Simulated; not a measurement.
**Field gradients of Na₂MoO₄ from run to run**

Cell of run 1: a computed structure from the Materials Project (it need not be an observed phase), taken as it stands.

Space group Fd-3m:1 (No. 227); a = 9.0313 Å.

| site | Wyckoff | site symmetry | x | y | z |
| --- | --- | --- | --- | --- | --- |
| Na | 16d | .-3m | 0.1250 | 0.1250 | 0.6250 |
| Mo | 8a | -43m | 0.5000 | 0.5000 | 0.0000 |
| O | 32e | .3m | 0.8633 | 0.8633 | 0.3633 |

One atom of each set is listed; the run and its k-mesh use a cell of 14 atoms with edges of 6.39, 6.39, 6.39 Å.

All runs are DFT with the program (plane waves and PAW, scalar-relativistic unless spin–orbit coupling is named, Γ-centred meshes, Fermi–Dirac smearing where given) in this cell.

Run 1: PBE, gradients read without the response of the cores, atoms as given; 420 eV, 5×5×5 k-points, smearing 0.02 eV.
Run 2: r2SCAN, gradients read without the response of the cores, atoms as given; 500 eV, 5×5×5 k-points, smearing 0.02 eV.
Run 3: PBE with spin–orbit coupling, gradients read without the response of the cores, atoms as given; 420 eV, 5×5×5 k-points, smearing 0.02 eV.
Run 4: LDA, gradients read without the response of the cores, atoms as given; 420 eV, 5×5×5 k-points, smearing 0.02 eV; the PAW files are those made for PBE.

(1) What does each run give, and what moves the gradients most?

## Answers

(1) 

```
run  Na V_zz (η)   O V_zz (η)
  1  0.96 (0.00)  2.42 (0.00)
  2  0.97 (0.00)  2.65 (0.00)
  3  0.96 (0.00)  2.42 (0.00)
  4  0.89 (0.00)  2.05 (0.00)
```

V_zz in 10²¹ V/m²; 2 of the 3 sets of like atoms are followed. Against run 1, the gradient tensors on these sites move by at most 0.23 in run 2 (O), 0.00 in run 3, 0.38 in run 4 (O). Taken one at a time, the functional (between the two that differ most) moves the tensors on these sites by up to 0.60 (largest principal value of the change, on O), spin–orbit coupling by 0.00.

In runs 1, 3 the atoms aren't at the calculated equilibrium (largest force 0.32, 0.32 eV/Å).

Timing: 4 timed runs behind this (inputs of 14 atoms) took 3 to 25 s of wall time each, on one thread of AMD EPYC 9R45 (Zen 5). Launch command: `dft run input.yaml --threads 1 --pin off --max-ram 3072MiB --backend cpu --events-out ev --progress --plain --runs-dir out`. The hosts were shared, so the times are rough. The program was a development build.
